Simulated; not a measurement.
**YNi2B2C (I4/mmm): equation of state**

An exercise on one series of results from a longer session: the logs are not shown, and one member is left open.

Computed with an electronic-structure code (DFT r²SCAN, scalar-relativistic, plane waves, PAW, unless a step's input says otherwise).

## The system as given

Symmetry: I4/mmm, No. 139, tetragonal system. Conventional cell: a = 3.519 Å, b = 3.519 Å, c = 10.404 Å, α = 90.00°, β = 90.00°, γ = 90.00°. Around Y (site symmetry 4/mmm) lie 4 C at 2.49 Å. Ni (site symmetry -4m2) is surrounded by 4 B at 2.08 Å. B (site symmetry 4mm) is surrounded by 1 C at 1.49 Å and 4 Ni at 2.08 Å. Around C (site symmetry 4/mmm) lie 2 B at 1.49 Å.

Structure file:

```
Y Ni B C
1.0
    -1.75957    1.75957    5.20184
     1.75957   -1.75957    5.20184
     1.75957    1.75957   -5.20184
Y Ni B C
1 2 2 1
Direct
  0.50000 0.50000 0.00000
  0.75000 0.25000 0.50000
  0.25000 0.75000 0.50000
  0.14346 0.14346 0.00000
  0.85654 0.85654 0.00000
  0.00000 0.00000 0.00000
```

This cell comes from an earlier session at r²SCAN: 10.737 Å³/atom at 0.00 GPa, on a 16×16×16 mesh.

Volume factors to run: 0.980, 1.020, 0.960, 1.040.

Set-up of the first run:

Contents of input.yaml:

```yaml
crystal:
  lattice:
    - [-1.7477604985, 1.7477604985, 5.166925838]
    - [1.7477604985, -1.7477604985, 5.166925838]
    - [1.7477604985, 1.7477604985, -5.166925838]
  atoms:
    - { symbol: "Y", position: [0.5, 0.5, 0.0] }
    - { symbol: Ni, position: [0.75, 0.25, 0.5] }
    - { symbol: Ni, position: [0.25, 0.75, 0.5] }
    - { symbol: B, position: [0.143459838, 0.143459838, 0.0] }
    - { symbol: B, position: [0.856540162, 0.856540162, 0.0] }
    - { symbol: C, position: [0.0, 0.0, 0.0] }
basis:
  ecutwfc: 500
  ecutrho_ratio: 4
kpoints:
  mp_grid: { grid: [16, 16, 16] }
hamiltonian:
  xc: r2scan
scf:
  occupations: { method: gaussian, width: 0.05 }
output:
  forces: true
  stress: true
  eigenvalues: true
relax:
  f_tol: 0.01
  max_steps: 40
  cell: { stress_tol: 0.1, fix: [volume] }
```

Launch:

```sh
$ dft run input.yaml --threads 2 --pin off --max-ram 5120MiB --backend cpu --events-out ev --progress --plain --runs-dir out
```

Steps of the session up to this table: Scaling the volume by 0.980; At 1.020 of the relaxed volume; At 0.960 of the relaxed volume; Scaling the volume by 1.040.

One of the session's tables, all rows but one given; the rest of the session is left out.

It belongs to the step «The fit». 

| volume (Å³/atom) | energy (meV/atom) | pressure (GPa) |
| --- | --- | --- |
| 10.307 | 11.15 | 8.63 |
| 10.522 | 2.69 | 4.10 |
| 10.737 | 0.00 | 0.00 |
| 10.952 | ? | ? |
| 11.166 | 9.74 | -7.00 |

Estimate the missing values for volume (Å³/atom) = 10.952.

Worked estimate for «energy (meV/atom)». A straight line through the neighbours (10.737, 0.00) and (11.166, 9.74) gives 0.00 + (9.74 − 0.00) × (10.952 − 10.737) / (11.166 − 10.737) = 4.88; a parabola fitted to 3 rows on both sides gives 2.37.

The run gave: energy (meV/atom): 2.52; pressure (GPa): -3.69. In «energy (meV/atom)» the line misses by +2.36 and the parabola by -0.15.

Wall-clock times with 6 atoms in the input, where recorded: r2SCAN fixed-volume relaxation (4 runs), 3 to 3.6 min each; r2SCAN single point, 4.1 min. They ran on 2 threads of Arm Neoverse V1. This isn't a like-for-like benchmark. The hosts were shared, so the times are rough. The program was a development build.
